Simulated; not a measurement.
**Ta₅N₆ stretched along one axis: stress**

Cell: a COD entry, its atoms then relaxed with PBE in this cell.

```yaml
crystal:
  lattice:
    - [5.17600, 0.00000, 0.00000]
    - [-2.58800, 4.48255, 0.00000]
    - [0.00000, 0.00000, 10.35300]
  atoms:
    - { symbol: Ta, position: [0.33333, 0.66667, 0.00000] }
    - { symbol: Ta, position: [0.66667, 0.33333, 0.50000] }
    - { symbol: Ta, position: [0.66667, 0.33333, 0.00000] }
    - { symbol: Ta, position: [0.33333, 0.66667, 0.50000] }
    - { symbol: Ta, position: [0.32479, 0.00000, 0.25000] }
    - { symbol: Ta, position: [0.32479, 0.32479, 0.75000] }
    - { symbol: Ta, position: [0.00000, 0.32479, 0.25000] }
    - { symbol: Ta, position: [0.67521, 0.00000, 0.75000] }
    - { symbol: Ta, position: [0.67521, 0.67521, 0.25000] }
    - { symbol: Ta, position: [0.00000, 0.67521, 0.75000] }
    - { symbol: N, position: [0.33766, 0.00000, 0.62152] }
    - { symbol: N, position: [0.33766, 0.33766, 0.12152] }
    - { symbol: N, position: [0.00000, 0.33766, 0.62152] }
    - { symbol: N, position: [0.66234, 0.00000, 0.12152] }
    - { symbol: N, position: [0.66234, 0.66234, 0.62152] }
    - { symbol: N, position: [0.00000, 0.66234, 0.12152] }
    - { symbol: N, position: [0.00000, 0.66234, 0.37848] }
    - { symbol: N, position: [0.66234, 0.66234, 0.87848] }
    - { symbol: N, position: [0.66234, 0.00000, 0.37848] }
    - { symbol: N, position: [0.00000, 0.33766, 0.87848] }
    - { symbol: N, position: [0.33766, 0.33766, 0.37848] }
    - { symbol: N, position: [0.33766, 0.00000, 0.87848] }
```

Atoms are numbered from 1 in the order listed; like atoms form one site, named after its first atom.

All values are calculated (DFT, PBE, plane waves and PAW, scalar-relativistic, 420 eV cutoff, Γ-centred 8×8×4 k-points, Fermi–Dirac smearing 0.05 eV), not measured.

The cell is stretched along z (the third Cartesian axis of the run's cell), x and y held, and the ions relax again each time. Tension counts as positive.

| strain along z (%) | stress along z (GPa) | stress along x (GPa) |
| --- | --- | --- |
| -3 | -25.6 | -13.5 |
| -2 | -19.4 | -11.2 |
| -1 | -13.3 | -9.0 |
| 0 | -7.5 | -6.9 |
| +1 | -1.9 | -5.1 |
| +2 | 3.5 | -3.4 |
| +3 | ? | ? |

**Question.** Estimate the row at +3 % from the others.

**Answer.** stress along z (GPa): 8.6; stress along x (GPa): -1.8. Worked: parabolas through the other 6 rows give 8.6 and -1.8 GPa at +3 %. Their slopes at zero strain are 571 GPa (the stiffness along z) and 195 GPa (the coupling of z to x). They hold at this cell, where the calculated pressure is 7.1 GPa, and with no gap in the run.

All values belong to this cell and structure model.

Run times: 7 timed runs behind this (inputs of 22 atoms) took 13 to 19 s of wall time each (median 15 s), on 4 threads of AMD EPYC 9R45 (Zen 5). Launch command: `dft run input.yaml --threads 4 --pin off --max-ram 8192MiB --backend cpu --events-out ev --progress --plain --runs-dir out`. The hosts were shared, so the times are rough. The program was a development build.
